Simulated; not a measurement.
## NaInSe₂: stationary points along a deformation path

Theory: DFT PBE, scalar-relativistic, plane waves, PAW. Settings: plane waves to 420 eV, k-mesh 9×9×9 (Γ-centred), Gaussian smearing 0.05 eV. No spin polarisation. Energies are free energies at this smearing, counted from the undisturbed cell; pressure is positive in compression.

The undisturbed cell (as given, not relaxed at this level; it stands at 2.6 GPa, and it needn't be the usual structure):

```xyz
4
Lattice="1.9860 1.1466 6.9633 -1.9860 1.1466 6.9633 0.0000 -2.2932 6.9633" Properties=species:S:1:pos:R:3 pbc="T T T"
Na    0.0000    0.0000   10.4450
In    0.0000    0.0000    0.0000
Se    0.0000    0.0000    5.4314
Se    0.0000    0.0000   15.4586
```

At fixed volume and fractional coordinates, lengths along (0.000, 0.000, 1.000) are scaled against those across it; ρ is that ratio over its starting value. V = 23.785 Å³/atom. Δσ is the stress along the axis less the mean stress across it (compression positive).

```csv
ρ,ΔE (meV/atom),Δσ (GPa),space group
0.850,54.9,6.17,R-3m
0.920,15.4,3.71,R-3m
0.960,3.5,1.88,R-3m
1.000,0.0,-0.20,R-3m
1.100,29.3,-6.28,R-3m
1.200,112.1,-13.15,R-3m
```

Q: How does the stress give the slope of the energy, and where is the energy stationary?

A: Along the path d ln(length) is 2/3 d ln ρ on the axis and −1/3 d ln ρ across it, so dE/d ln ρ = −(2/3) V Δσ: the energy falls with ρ where Δσ is positive. Δσ vanishes or changes sign between ρ = 0.960 and 1.000, a minimum (near 1.00 by linear interpolation). Pairs of stationary points between two samples would go unseen, and could change a minimum read from distant neighbours into a maximum.

Q: Integrate that slope from ρ = 1 to 0.850 by the trapezoid rule.

A: With V/N in Å³ and 1 eV/Å³ = 160.2 GPa the slopes at ρ = 1.000, 0.960, 0.920, 0.850 are 20, -186, -367, -611 meV/atom per unit of ln ρ. The steps add 3.4 + 11.8 + 38.7 = 53.9 meV/atom, against 54.9 from the energies; the trapezoid rule misses the curvature of the slope within each step.

Forces appear on the atoms along this scan, and letting them relax would lower the energy and soften the response.

Cost: 5 of the runs behind this (PBE single point; inputs of 4 atoms) took 13 to 15 s of wall time each (median 14 s), on one thread (processor not recorded). The program was a development build.
